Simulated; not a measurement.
## Zn₂SeS: strain energy, fitted

Zn₂SeS, P-4m2, a = 3.950 Å, c = 5.587 Å. The structure is a Materials Project entry; whether it is the stable form wasn't checked. The program: PBE, PAW, 420 eV, Γ-centred 8×8×6 mesh on 4 atoms, Gaussian smearing 0.02 eV; no spin polarisation. Series: strain along c alone, the other axes held, atoms relaxed; x is the strain in per cent. y is the free energy over the unstrained cell, V0 = 21.795 Å³/atom.

```tsv
x (%)	y (meV/atom)
-4.5	?
-3.0	5.67
-1.5	1.44
0.0	0.00
1.5	1.24
3.0	5.07
4.5	11.40
```

Q: Fit y = c2 x² + c3 x³ to the other rows, turn c2 into a modulus, and predict the missing energy.

A: Least squares on the rows shown. y = 0.6013 x² − 0.008950 x³. In eV per unit strain² c2 is 6.013; this is C33 with relaxed ions (E = ½ C33 V0 ε²): 2 × 6.013 × 160.2 / (21.795) = 88 GPa. The unstrained cell keeps some stress along the strain, worth a slope of -0.06 meV/atom per %, which the form leaves out. At x = -4.5 the fit asked for gives 12.99 meV/atom. The run gave 12.77 meV/atom, so the fit is 0.22 meV/atom too high, 1.7 % of the span of the series, against an rms of 0.07 meV/atom on the fitted rows. The row lies outside the fitted range. With a term in x⁴ added, a fit to the same known rows predicts 13.45 meV/atom, further off still.

Cost: 7 runs of about 1.4 core-minutes in all, on Intel Xeon 6975P-C (Granite Rapids) (shared hosts).